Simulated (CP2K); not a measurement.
MnS:

```
CELL_PARAMETERS angstrom
3.68332 0.00000 0.00000
1.84166 3.18985 0.00000
1.84166 1.06328 3.00742
ATOMIC_POSITIONS crystal
Mn 0.00000 0.00000 0.00000
S 0.50000 0.50000 0.50000
```

Base run:

```yaml
Program: CP2K 2026.2
Functional: PBE
Potentials_or_basis: GTH_POTENTIALS Mn GTH-PBE-q15; POTENTIAL_UZH S GTH-PBE-q6; TZVP-MOLOPT-SR-GTH, TZVP-MOLOPT-PBE-GTH basis
Density_cutoff: 6803 eV
k_mesh: 9 × 9 × 9
Occupations: fermi-dirac, width 0.05 eV
Spin: collinear spin, ferromagnetic start
Starting_moments: "[4.0, 0.0] μB"
```

Its results: pressure -1.5 GPa; site moments Mn +4.78; S +0.03 μB.

Q: The run is repeated on the same cell with these changes: functional from PBE to PBEsol; eps_default from 1.0E-9 to 1.0E-10. What comes out?

A: Pressure -5.8 GPa; site moments Mn +4.72; S +0.05 μB.

Caveats: the basis of atomic orbitals isn't converged, which shifts pressures, moduli and gaps; a cell with one magnetic atom can't hold antiferromagnetic order, which such compounds often take; the potentials were made for another functional, which shifts forces and pressure (some runs).

Wall time of the runs with 2 atoms in the input: PBEsol band structure, 98 s; PBE band structure, 2.2 min. They ran on one thread of Intel Xeon Platinum 8259CL (Skylake/Cascade Lake). Launch command: `OMP_NUM_THREADS=1 cp2k.psmp -i mns_bands.inp -o mns_bands.out`. Each time covers all that its run computed. The hosts were shared with other jobs.
